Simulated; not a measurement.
Crystal: Yb.

```
Yb
1.0
     3.87990    0.00000    0.00000
    -1.93995    3.36009    0.00000
     0.00000    0.00000    6.38590
Yb
2
Direct
  0.66667 0.33333 0.75000
  0.33333 0.66667 0.25000
```

This isn't the form of Yb at room conditions, which is fcc.

| Property | Result |
| --- | --- |
| Program | unnamed code |
| Task | relaxation of cell and atoms |
| Functional | PBEsol |
| Dispersion | D3(BJ) |
| Potentials or basis | built-in PAW |
| Cutoff | 420 eV (not typed: the program's choice for these potentials) |
| k mesh | 8 × 8 × 4 |
| Occupations | fermi-dirac, width 0.05 eV |
| Spin | collinear spin, ferromagnetic start |
| Starting moments | [1.0, 1.0] μB |

At the start: volume 41.63 Å³/atom.

**Question.** How do energy, volume and symmetry change on relaxing?

**Answer.** It ends after 9 steps and the volume is 29.10 Å³/atom (-30.1 %); space group P6_3/mmc (No. 194, to 0.05 Å); moment 0.00 μB per cell.

The path:
```tsv
step	energy change (eV)	largest force (eV/Å)	volume (Å³)
1	0.0000	0.0000	83.25
2	-0.2634	0.0000	73.27
3	-0.4412	0.0000	63.49
4	-0.4697	0.0000	56.71
5	-0.4728	0.0000	58.61
6	-0.4729	0.0000	58.44
7	-0.4704	0.0000	58.44
8	-0.4705	0.0000	58.21
9	-0.4704	0.0000	58.21
```

Final structure:
```
CELL_PARAMETERS angstrom
3.44809 0.00000 0.00000
-1.72404 2.98613 0.00000
0.00000 0.00000 5.65312
ATOMIC_POSITIONS crystal
Yb 0.66667 0.33333 0.75000
Yb 0.33333 0.66667 0.25000
```

Caveat: the electronic state changed during the relaxation; the volume moved by over 15 %; the plane-wave basis is chosen anew once the cell has moved, so the energies of steps on either side of that aren't comparable; pairwise dispersion overbinds metals, which lowers pressure and volume; the PAW data sets come from PBE, with cores solved anew for the run's functional, which leaves a small shift of forces and pressure; the starting moments weren't kept.

Timing: the PBEsol+D3(BJ) cell relaxation behind this (2 atoms in its input) needed 3.2 min of wall time on 2 threads of Intel Xeon at 2.5 GHz (Skylake/Cascade Lake), with a peak memory of 0.47 GiB. The command was `dft run input.yaml --threads 2 --pin off --max-ram 5632MiB --backend cpu --events-out ev --progress --plain --runs-dir out`. The host was shared, so the time is rough. The program was a development build.
